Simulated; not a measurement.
# A series in volume scale on YAs

All results are calculated. Periodic Kohn-Sham DFT of a crystal at fixed atoms, scaled to volume_scale times the given cell; pressure positive in compression, energy less spherical unpolarised free atoms, largest_vzz the field gradient of largest size among the nuclei.

The cell before it is scaled or strained (space group Fm-3m, No. 225):
```
YAs
1.0
      0.0000     2.8930     2.8930
      2.8930     0.0000     2.8930
      2.8930     2.8930     0.0000
Y As
1 1
Direct
  0.00000 0.00000 0.00000
  0.50000 0.50000 0.50000
```

Settings of every row: method all-electron LAPW; functional PBE; relativity scalar; k mesh 12x12x12; filling fermi-dirac; smearing width 0.05 eV; basis error target 0.25 meV/atom; nucleus gaussian.

Atom start moment: 0 on all atoms.

```
row  volume scale  V (Å³/atom)  pressure (GPa)  energy less free atoms (eV/atom)
  1          0.95       23.002           6.274                           -6.1656
  2         0.975       23.607           3.791                           -6.1845
  3             1       24.213           1.597                           -6.1946
  4         1.025       24.818               ?                                 ?
  5          1.05       25.423          -2.057                           -6.1923
```

Question: what pressure and energy less free atoms should row 4 give?

Worked fit of pressure. Take u = (V_r/V)^(2/3) − 1 with V_r = 23.91 Å³ an atom, which is twice the finite (Eulerian) strain; such expansions in the strain, on which the Birch-Murnaghan equation of state is built, carry the rest volume and the bulk modulus. The shown rows have u = 0.02615, 0.00854, -0.00836, -0.04008. Least squares give pressure = 2.6606 + 130.068 × u + 308.75 × u² GPa; a straight line predicts inner rows, each left out in turn, worse (root mean square 0.21 against 0.0058 GPa). The rows lie off it by 0.001, -0.003, 0.002, 0.000. The pressure vanishes at u = -0.0216, or V = 24.7 Å³ an atom, and there the bulk modulus at fixed shape and fractions is B = −V dP/dV = (2/3)(1 + u) dP/du = 76.2 GPa. The withheld row has u = -0.02454, so the fit gives 2.6606 + 130.068 × (-0.02454) + 308.75 × (-0.02454)² = -0.345 GPa.

The calculation gave -0.342 GPa. The fit lies 0.003 GPa (0.036 % of the column's range) below it; its largest miss of a shown row is 0.003 GPa.

Worked fit of energy less free atoms. Take u = (V_r/V)^(2/3) − 1 with V_r = 23.91 Å³ an atom, which is twice the finite (Eulerian) strain; such expansions in the strain, on which the Birch-Murnaghan equation of state is built, carry the rest volume and the bulk modulus. The shown rows have u = 0.02615, 0.00854, -0.00836, -0.04008. Least squares give energy less free atoms = −6.19059 + 0.5951 × u + 13.783 × u² eV/atom; a straight line predicts inner rows, each left out in turn, worse (root mean square 0.0095 against 2.9e-07 eV/atom). All shown rows lie on it to the printed digit. Its lowest point lies at u = -0.0216, or V = 24.71 Å³ an atom, and the curvature there gives the bulk modulus at fixed shape and fractions, B = (4/9)(1 + u)² E″(u)/V = 76.1 GPa. The withheld row has u = -0.02454, so the fit gives −6.19059 + 0.5951 × (-0.02454) + 13.783 × (-0.02454)² = -6.1969 eV/atom.

The calculation gave -6.1969 eV/atom. The fit meets it to the printed digit.

Timing: 5 timed runs behind this (inputs of 2 atoms) took 18 to 32 s of wall time each (median 19 s), on one thread (processor not recorded). Launch command: `dft run input.yaml --threads 1 --pin off --max-ram 2048MiB --backend cpu --events-out ev --progress --plain --runs-dir out`. The program was a development build.
